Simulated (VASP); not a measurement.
GaAs:

```
As Ga
1.0
     3.99359    0.00000    0.00000
    -1.99680    3.45855    0.00000
     0.00000    0.00000    6.58611
As Ga
2 2
Direct
  0.66667 0.33333 0.87402
  0.33333 0.66667 0.37402
  0.66667 0.33333 0.49998
  0.33333 0.66667 0.99998
```

Measurements of this composition are mostly on another form, of space group No. 216.

```yaml
Program: VASP 6.6.1
Task: relaxation of cell and atoms
Functional: PBE
Potentials_or_basis: VASP PAW PBE potentials, release 64 (As_GW, Ga_d_GW)
Cutoff: 630 eV
k_mesh: 8 × 8 × 4
Occupations: fermi-dirac, width 0.05 eV
Spin: no spin polarisation
```

At the start: pressure 2.7 GPa; volume 22.74 Å³/atom.

How do energy, volume and symmetry change on relaxing?

Over 6 steps the energy falls by 7.3 meV/atom and the volume is 23.65 Å³/atom (+4.0 %); space group P6_3mc (No. 186, to 0.05 Å).

Step by step:
```csv
step,energy change (eV),largest force (eV/Å),pressure (GPa),volume (Å³)
1,0.0000,0.0150,2.70,90.97
2,-0.0249,0.0165,-0.94,96.11
3,-0.0294,0.0091,0.01,94.60
4,-0.0294,0.0096,-0.06,94.67
5,-0.0294,0.0007,0.05,94.55
6,-0.0294,0.0045,0.01,94.60
```

Final structure:
```xyz
4
Lattice="4.0467 0.0000 0.0000 -2.0233 3.5045 0.0000 0.0000 0.0000 6.6703" Properties=species:S:1:pos:R:3 pbc="T T T"
As    2.0233    1.1682    5.8297
As    0.0000    2.3363    2.4945
Ga    2.0233    1.1682    3.3353
Ga    0.0000    2.3363    0.0002
```

The PBE cell relaxation behind this (4 atoms in its input) needed 3.4 min (wall time) on one MPI rank of AMD EPYC 9R45 (Zen 5). Launch command: `mpirun -np 1 vasp_std > vasp.out`. The host was shared with other jobs.
